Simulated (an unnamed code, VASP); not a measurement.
## One calculation of Mg, two programs

```
Mg
1.0
    -1.47650    1.47650    1.47650
     1.47650   -1.47650    1.47650
     1.47650    1.47650   -1.47650
Mg
1
Cartesian
  0.0000 0.0000 0.0000
```

Alike in both runs: task relaxation of cell and atoms; functional r2SCAN; k mesh 18 × 18 × 18; occupations fermi-dirac, width 0.08 eV; no spin polarisation.

|  | VASP | unnamed code |
| --- | --- | --- |
| version | VASP 6.6.1 | unnamed code |
| potentials or method | VASP PAW PBE potentials, release 64 (Mg) | PAW with the unnamed code's default frozen-core files, scalar-relativistic |
| plane-wave cutoff (eV) | 600 | 500 |
| valence electrons in the cell | 2 | 10 |

|  | VASP | unnamed code | unnamed code less VASP |
| --- | --- | --- | --- |
| relaxed volume (Å³/atom) | 22.38 | 22.52 | +0.144 |
| relaxed cell length with the largest relative difference (Å) | 3.075 | 3.081 | +0.0066 |
| energy change over the relaxation (meV/atom) | -1195 | -1207 | -12.1 |

The two sets of potentials don't hold the same shells in valence.

Caveats: the volume moved by over 15 % (VASP); the PAW data sets were made with another functional, which shifts forces and pressure a little (VASP). Zero-point motion and thermal expansion aren't in these numbers.

Cost of the runs:

|  | VASP | unnamed code |
| --- | --- | --- |
| wall time | not given | 23 s |
| run on | 1 core | 1 thread |
| processor | Intel Xeon 6975P-C (Granite Rapids) | Arm Neoverse V2 |
| launch command | `mpirun -np 1 vasp_std > vasp.out` | `dft run input.yaml --threads 1 --pin off --max-ram 3072MiB --backend cpu --events-out ev --progress --plain --runs-dir out` |

Each time is that of a single run on a shared host, so it is rough. The unnamed code's time covers its whole relaxation, of 9 steps. The unnamed code was a development build.
